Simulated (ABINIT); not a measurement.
# ZnSe (Stilleite) (F-43m) in ABINIT: a series of runs

One crystal, ZnSe (Stilleite), is run at these levels: PBE; tasks: relaxation of cell and atoms.

Everything below comes from runs of ABINIT 10.8.3 (patched build). Logs are shortened: lines on timing, memory, paths and dates and some standing lists are left out, and cuts for length are marked. The log counts tension as positive stress, the text compression.

## (1) The crystal as given

The structure is cubic, space group F-43m (No. 216). Conventional cell: a = 5.668 Å, b = 5.668 Å, c = 5.668 Å, α = 90.00°, β = 90.00°, γ = 90.00°. Se (site symmetry -43m) is surrounded by 4 Zn at 2.45 Å. Zn (site symmetry -43m) is surrounded by 4 Se at 2.45 Å.

## (2) Relaxation of cell and atoms, PBE, target pressure 20 GPa, at which the enthalpy is minimised

run.abi reads:

```
# Pseudopotentials
pp_dirpath "./"
pseudos "Se.GGA_PBE-JTH.xml, Zn.GGA_PBE-JTH.xml"

# Structure
acell 3*1.0
rprim
     0.0000000000     5.3551058920     5.3551058920
     5.3551058920     0.0000000000     5.3551058920
     5.3551058920     5.3551058920     0.0000000000
ntypat 2
znucl 34 30
natom 2
typat 1 2
xred
     0.7500000000     0.7500000000     0.7500000000
     0.0000000000     0.0000000000     0.0000000000
chkprim 0
chksymtnons 0
tolsym 1.0e-6

# Plane-wave basis
ecut 598.650497 eV
pawecutdg 44.0
pawxcdev 0
pawovlp -1

# k points
kptopt 1
ngkpt 8 8 8
nshiftk 1
shiftk 0.0 0.0 0.0

# Exchange and correlation
ixc 11

# Bands and occupations
nband 13
occopt 3
tsmear 0.05 eV

# SCF cycle
nstep 100
tolvrs 1.0e-9

# Output
iomode 3
prtwf 0
prtden 0
prteig 0
prtebands 0

# Relaxation
ionmov 2
ntime 60
tolmxf 0.0001
optcell 2
dilatmx 1.08
ecutsm 0.5
strtarget 3*-6.797862e-04 3*0.0
```

Potentials or basis: JTH PAW PBE v2.0.

Command:

```sh
$ abinit run.abi > log 2>&1
```

run.abo:

```text
.Version 10.8.3 of ABINIT
 Symmetries : space group F-4 3 m (#216); Bravais cF (face-center cubic)
================================================================================
 Values of the parameters that define the memory need of the present run
     intxc =       0    ionmov =       2      iscf =      17    lmnmax =      18
     lnmax =       6     mgfft =      36  mpssoang =       3    mqgrid =    3001
     natom =       2  nloc_mem =       2    nspden =       1   nspinor =       1
    nsppol =       1      nsym =      24    n1xccc =       1    ntypat =       2
    occopt =       3   xclevel =       2
       mpw =        1924          nfft =       46656          nkpt =          29
 PAW method is used; the additional fine FFT grid is defined by:
   mgfftf=        50    nfftf =    125000
================================================================================
================================================================================

--------------------------------------------------------------------------------
------------- Echo of variables that govern the present computation ------------
--------------------------------------------------------------------------------
 -outvars: echo values of preprocessed input variables --------
            acell      1.0000000000E+00  1.0000000000E+00  1.0000000000E+00 Bohr
              amu      7.89600000E+01  6.53900000E+01
          chkprim           0
      chksymtnons           0
          dilatmx      1.08000000E+00
             ecut      2.20000000E+01 Hartree
           ecutsm      5.00000000E-01 Hartree
           ionmov           2
              ixc          11
         kptrlatt        8    0    0      0    8    0      0    0    8
          kptrlen      6.05861070E+01
            natom           2
            nband          13
            ngfft          36      36      36
          ngfftdg          50      50      50
             nkpt          29
            nstep         100
             nsym          24
            ntime          60
           ntypat           2
           occopt           3
          optcell           2
        pawecutdg      4.40000000E+01 Hartree
          pawovlp     -1.0000000000E+00
         pawxcdev           0
           prtden           0
        prtebands           0
           prteig           0
            prtwf           0
            rprim      0.0000000000E+00  5.3551058920E+00  5.3551058920E+00
                       5.3551058920E+00  0.0000000000E+00  5.3551058920E+00
                       5.3551058920E+00  5.3551058920E+00  0.0000000000E+00
          spgroup         216
        strtarget     -6.79786200E-04 -6.79786200E-04 -6.79786200E-04
                       0.00000000E+00  0.00000000E+00  0.00000000E+00
           tolmxf      1.00000000E-04
           tolsym      1.00000000E-06
           tolvrs      1.00000000E-09
           tsmear      1.83746611E-03 Hartree
            typat      1  2
           useylm           1
           xangst      4.2506999971E+00  4.2506999971E+00  4.2506999971E+00
                       0.0000000000E+00  0.0000000000E+00  0.0000000000E+00
            xcart      8.0326588380E+00  8.0326588380E+00  8.0326588380E+00
                       0.0000000000E+00  0.0000000000E+00  0.0000000000E+00
             xred      7.5000000000E-01  7.5000000000E-01  7.5000000000E-01
                       0.0000000000E+00  0.0000000000E+00  0.0000000000E+00
            znucl       34.00000   30.00000

================================================================================

 chkinp: Checking input parameters for consistency.

================================================================================
== DATASET  1 ==================================================================

--- !DatasetInfo
iteration_state: {dtset: 1, }
dimensions: {natom: 2, nkpt: 29, mband: 13, nsppol: 1, nspinor: 1, nspden: 1, mpw: 1924, }
cutoff_energies: {ecut:  22.0, pawecutdg:  44.0, }
electrons: {nelect:   1.80000000E+01, charge:   0.00000000E+00, occopt:   3.00000000E+00, tsmear:   1.83746611E-03, }
meta: {optdriver: 0, ionmov: 2, optcell: 2, iscf: 17, paral_kgb: 0, }
...

 Exchange-correlation functional for the present dataset will be:
  GGA: Perdew-Burke-Ernzerhof functional - ixc=11
  J.P.Perdew, K.Burke, M.Ernzerhof, PRL 77, 3865 (1996)

 Real(R)+Recip(G) space primitive vectors, cartesian coordinates (Bohr,Bohr^-1):
[... 34 lines left out ...]
--------------------------------------------------------------------------------

================================================================================

=== [ionmov= 2] Broyden-Fletcher-Goldfarb-Shanno method (forces)
================================================================================

--- Iteration: ( 1/60) Internal Cycle: (1/1)
--------------------------------------------------------------------------------

---SELF-CONSISTENT-FIELD CONVERGENCE--------------------------------------------
[... 428 lines left out ...]
  0.00000000000000E+00  5.04825611698889E+00  5.04825611698889E+00
  5.04825611698889E+00  0.00000000000000E+00  5.04825611698889E+00
  5.04825611698889E+00  5.04825611698889E+00  0.00000000000000E+00
 Unitary Cell Volume (ucvol) [Bohr^3]=  2.57308501876626E+02
 Angles (23,13,12)= [degrees]
  6.00000000000000E+01  6.00000000000000E+01  6.00000000000000E+01
 Lengths [Bohr]
  7.13931226697863E+00  7.13931226697863E+00  7.13931226697863E+00
 Stress tensor in cartesian coordinates (strten) [Ha/bohr^3]
 -6.62744488406048E-04  0.00000000000000E+00  0.00000000000000E+00
  0.00000000000000E+00 -6.62744488406046E-04  0.00000000000000E+00
  0.00000000000000E+00  0.00000000000000E+00 -6.62744488406048E-04
 Total energy (etotal) [Ha]= -7.39256929956050E+01

 Difference of energy with previous step (new-old):
           Absolute (Ha)=-5.56513E-03
           Relative     =-7.52828E-05

--- Iteration: ( 5/60) Internal Cycle: (1/1)
--------------------------------------------------------------------------------

---SELF-CONSISTENT-FIELD CONVERGENCE--------------------------------------------
[... 101 lines left out ...]
 Difference of energy with previous step (new-old):
           Absolute (Ha)= 6.10467E-04
           Relative     = 8.25788E-06

 At Broyd/MD step   5, gradients are converged :
  max grad (force/stress) = 5.9831E-05 < tolmxf= 1.0000E-04 ha/bohr (free atoms)

================================================================================

 ----iterations are completed or convergence reached----

 Mean square residual over all n,k,spin=   27.619E-13; max=  44.140E-12
 reduced coordinates (array xred) for    2 atoms
       0.750000000000      0.750000000000      0.750000000000
      -0.000000000000      0.000000000000     -0.000000000000
 rms dE/dt=  0.0000E+00; max dE/dt=  0.0000E+00; dE/dt below (all hartree)
    1       0.000000000000      0.000000000000      0.000000000000
    2       0.000000000000      0.000000000000      0.000000000000

 cartesian coordinates (angstrom) at end:
    1      4.00240389449713     4.00240389449713     4.00240389449713
    2      0.00000000000000    -0.00000000000000    -0.00000000000000

 cartesian forces (hartree/bohr) at end:
    1     -0.00000000000000    -0.00000000000000    -0.00000000000000
    2     -0.00000000000000    -0.00000000000000    -0.00000000000000
 frms,max,avg= 0.0000000E+00 0.0000000E+00   0.000E+00  0.000E+00  0.000E+00 h/b

 cartesian forces (eV/Angstrom) at end:
    1     -0.00000000000000    -0.00000000000000    -0.00000000000000
    2     -0.00000000000000    -0.00000000000000    -0.00000000000000
 frms,max,avg= 0.0000000E+00 0.0000000E+00   0.000E+00  0.000E+00  0.000E+00 e/A
 length scales=  7.130886411219  7.130886411219  7.130886411219 bohr
              =  3.773502579795  3.773502579795  3.773502579795 angstroms
 Fermi (or HOMO) energy (hartree) =   0.20450   Average Vxc (hartree)=  -0.36748
 Eigenvalues (hartree) for nkpt=  29  k points:
 kpt#   1, nband= 13, wtk=  0.00195, kpt=  0.0000  0.0000  0.0000 (reduced coord)
  -0.37131   -0.10527   -0.10527   -0.10527   -0.08481   -0.08481    0.16545    0.16545
   0.16545    0.24133    0.37463    0.37463    0.37463
      occupation numbers for kpt#   1
   2.00000    2.00000    2.00000    2.00000    2.00000    2.00000    2.00000    2.00000
   2.00000    0.00000    0.00000    0.00000    0.00000
 prteigrs : prtvol=0 or 1, do not print more k-points.

--- !EnergyTerms
iteration_state     : {dtset: 1, itime: 5, icycle: 1, }
comment             : Components of total free energy in Hartree
kinetic             :  1.01427346708724E+01
hartree             :  2.06867986541841E+01
xc                  : -8.17617325458305E+00
Ewald energy        : -4.66431142813522E+01
psp_core            :  2.76883924256507E+00
local_psp           : -7.22558146025170E+01
PAW spherical_terms :  1.95516382694620E+01
internal            : -7.39250913013688E+01
'-kT*entropy'       : -6.09536012453196E-13
total_energy        : -7.39250913013694E+01
total_energy_eV     : -2.01160421267097E+03
...

--- !EnergyTermsDC
iteration_state     : {dtset: 1, itime: 5, icycle: 1, }
comment             : '"Double-counting" decomposition of free energy'
band_energy         : -1.27449007471474E+00
Ewald energy        : -4.66431142813522E+01
psp_core            :  2.76883924256507E+00
xc_dc               : -2.29994136069507E+01
PAW spherical_terms : -5.77690380814570E+00
internal            : -7.39250825285983E+01
'-kT*entropy'       : -6.09536012453196E-13
total_energy_dc     : -7.39250825285989E+01
total_energy_dc_eV  : -2.01160397395173E+03
...

--- !EnergyTermsWithPAWCore
iteration_state     : {dtset: 1, itime: 5, icycle: 1, }
comment             : 'Components of total free energy, including PAW core contributions'
Total energy        : -4.22618659767821E+03
Total energy DC     : -4.22618658890544E+03
Total energy (eV)   : -1.15000395857010E+05
Total energy DC (eV): -1.15000395618291E+05
...

 Cartesian components of stress tensor (hartree/bohr^3)
  sigma(1 1)= -6.79187892E-04  sigma(3 2)=  0.00000000E+00
  sigma(2 2)= -6.79187892E-04  sigma(3 1)=  0.00000000E+00
  sigma(3 3)= -6.79187892E-04  sigma(2 1)=  0.00000000E+00

-Cartesian components of stress tensor (GPa)         [Pressure=  1.9982E+01 GPa]
- sigma(1 1)= -1.99823977E+01  sigma(3 2)=  0.00000000E+00
- sigma(2 2)= -1.99823977E+01  sigma(3 1)=  0.00000000E+00
- sigma(3 3)= -1.99823977E+01  sigma(2 1)=  0.00000000E+00

== END DATASET(S) ==============================================================
================================================================================

 -outvars: echo values of variables after computation  --------
            acell      7.1308864112E+00  7.1308864112E+00  7.1308864112E+00 Bohr
           etotal     -7.3925082529E+01
            fcart     -0.0000000000E+00 -0.0000000000E+00 -0.0000000000E+00
                      -0.0000000000E+00 -0.0000000000E+00 -0.0000000000E+00
            rprim      0.0000000000E+00  7.0710678119E-01  7.0710678119E-01
                       7.0710678119E-01  0.0000000000E+00  7.0710678119E-01
                       7.0710678119E-01  7.0710678119E-01  0.0000000000E+00
           strten     -6.7918789229E-04 -6.7918789229E-04 -6.7918789229E-04
                       0.0000000000E+00  0.0000000000E+00  0.0000000000E+00
           xangst      4.0024038945E+00  4.0024038945E+00  4.0024038945E+00
                       1.8754302086E-30 -1.9809086313E-29 -3.6769681259E-30
             xred      7.5000000000E-01  7.5000000000E-01  7.5000000000E-01
                      -4.7524222909E-30  3.3743874064E-30 -2.6715234808E-30
 Calculation completed.
```

It took 3.3 min on 1 thread of Arm Neoverse V2, shared host; peak memory 0.14 GiB.

What came out:

```yaml
Free_energy: -2011.6040 eV
Relaxed_volume: 19.00 Å³/atom
Relaxed_cell: a = 3.774 Å, b = 3.774 Å, c = 3.774 Å, α = 60.00°, β = 60.00°, γ = 60.00°
Space_group_after_relaxing_to_0.05_Å: F-43m (No. 216)
Energy_change_on_relaxing_the_enthalpy_is_what_falls: +228.0 meV/atom
Ionic_steps: 5
Pressure_after_relaxing: 20.0 GPa
Band_gap_on_the_k_mesh: 2.06 eV, direct
```

The path:
| step | energy change (eV) | largest force (eV/Å) | pressure (GPa) | volume (Å³) |
| --- | --- | --- | --- | --- |
| 1 | 0.0000 | 0.0000 | 2.11 | 45.51 |
| 2 | 0.0625 | 0.0000 | 6.27 | 43.07 |
| 3 | 0.5908 | 0.0000 | 23.82 | 37.01 |
| 4 | 0.4393 | 0.0000 | 19.50 | 38.13 |
| 5 | 0.4560 | 0.0000 | 19.98 | 37.99 |

Final structure:
```
Se Zn
1.0
     0.00000    2.66827    2.66827
     2.66827    0.00000    2.66827
     2.66827    2.66827    0.00000
Se Zn
1 1
Direct
  0.75000 0.75000 0.75000
  0.00000 0.00000 0.00000
```

Levels at points of the mesh, in eV from the valence-band top:
| k point | band 5 | band 6 | band 7 | band 8 | band 9 | band 10 | band 11 | band 12 | band 13 |
| --- | --- | --- | --- | --- | --- | --- | --- | --- | --- |
| (0.00, 0.00, 0.00) | -6.81 | -6.81 | 0.00 | 0.00 | 0.00 | 2.06 | 5.69 | 5.69 | 5.69 |
| (0.50, 0.00, 0.00) | -6.78 | -6.62 | -6.49 | -1.17 | -1.17 | 2.84 | 6.29 | 6.29 | 8.94 |
| (0.50, 0.50, 0.00) | -6.73 | -6.56 | -5.58 | -2.92 | -2.92 | 2.50 | 3.32 | 12.20 | 12.59 |

Caveat: the volume moved by over 15 %; the atomic spheres overlap. A k mesh can miss the band edges.

## (3) Relaxation of cell and atoms, PBE, target pressure 30 GPa, at which the enthalpy is minimised

Edit run.abi of step 2 so:

```diff
@@ -59,2 +59,2 @@
 ecutsm 0.5
-strtarget 3*-6.797862e-04 3*0.0
+strtarget 3*-1.019679e-03 3*0.0
```

Potentials or basis: JTH PAW PBE v2.0.

Command:

```sh
$ abinit run.abi > log 2>&1
```

run.abo:

```text
.Version 10.8.3 of ABINIT
 Symmetries : space group F-4 3 m (#216); Bravais cF (face-center cubic)
================================================================================
 Values of the parameters that define the memory need of the present run
     intxc =       0    ionmov =       2      iscf =      17    lmnmax =      18
     lnmax =       6     mgfft =      36  mpssoang =       3    mqgrid =    3001
     natom =       2  nloc_mem =       2    nspden =       1   nspinor =       1
    nsppol =       1      nsym =      24    n1xccc =       1    ntypat =       2
    occopt =       3   xclevel =       2
       mpw =        1924          nfft =       46656          nkpt =          29
 PAW method is used; the additional fine FFT grid is defined by:
   mgfftf=        50    nfftf =    125000
================================================================================
================================================================================

--------------------------------------------------------------------------------
[... 894 lines left out ...]
- sigma(1 1)= -3.00021224E+01  sigma(3 2)=  0.00000000E+00
- sigma(2 2)= -3.00021224E+01  sigma(3 1)=  0.00000000E+00
- sigma(3 3)= -3.00021224E+01  sigma(2 1)=  0.00000000E+00

== END DATASET(S) ==============================================================
================================================================================

 -outvars: echo values of variables after computation  --------
            acell      6.9803873856E+00  6.9803873856E+00  6.9803873856E+00 Bohr
           etotal     -7.3911715015E+01
            fcart     -3.1964351815E-31 -3.1964351815E-31  9.5893055445E-31
                       3.1964351815E-31  3.1964351815E-31 -9.5893055445E-31
            rprim      0.0000000000E+00  7.0710678119E-01  7.0710678119E-01
                       7.0710678119E-01  0.0000000000E+00  7.0710678119E-01
                       7.0710678119E-01  7.0710678119E-01  0.0000000000E+00
           strten     -1.0197514147E-03 -1.0197514147E-03 -1.0197514147E-03
                       0.0000000000E+00  0.0000000000E+00  0.0000000000E+00
           xangst      3.9179322241E+00  3.9179322241E+00  3.9179322241E+00
                      -3.5334391121E-29 -8.7078019713E-30  6.2496612684E-29
             xred      7.5000000000E-01  7.5000000000E-01  7.5000000000E-01
                       1.7060632383E-29  6.8665091971E-30 -2.0394458036E-29
 Calculation completed.
```

Run time: 4.5 min. Hardware: 1 thread of Arm Neoverse V2, shared host; peak memory 0.14 GiB.

Results:

| Item | Value |
| --- | --- |
| Free energy | -2011.2402 eV |
| Relaxed volume | 17.82 Å³/atom |
| Relaxed cell | a = 3.694 Å, b = 3.694 Å, c = 3.694 Å, α = 60.00°, β = 60.00°, γ = 60.00° |
| Space group after relaxing (to 0.05 Å) | F-43m (No. 216) |
| Energy change on relaxing (the enthalpy is what falls) | +409.9 meV/atom |
| Ionic steps | 6 |
| Pressure after relaxing | 30.0 GPa |
| Band gap on the k mesh | 2.30 eV, indirect (least direct gap 2.36 eV) |

Step by step:
```csv
step,energy change (eV),largest force (eV/Å),pressure (GPa),volume (Å³)
1,0.0000,0.0000,2.11,45.51
2,0.1258,0.0000,9.08,41.74
3,1.1310,0.0000,38.03,34.17
4,0.7744,0.0000,28.80,35.89
5,0.8179,0.0000,29.95,35.65
6,0.8197,0.0000,30.00,35.64
```

Final structure:
```yaml
crystal:
  lattice:
    - [0.00000, 2.61195, 2.61195]
    - [2.61195, 0.00000, 2.61195]
    - [2.61195, 2.61195, 0.00000]
  atoms:
    - { symbol: Se, position: [0.75000, 0.75000, 0.75000] }
    - { symbol: Zn, position: [0.00000, 0.00000, 0.00000] }
```

Caveat: the volume moved by over 15 %; the atomic spheres overlap. Expect the measured gap to be larger: semilocal functionals such as PBE lack the derivative discontinuity.
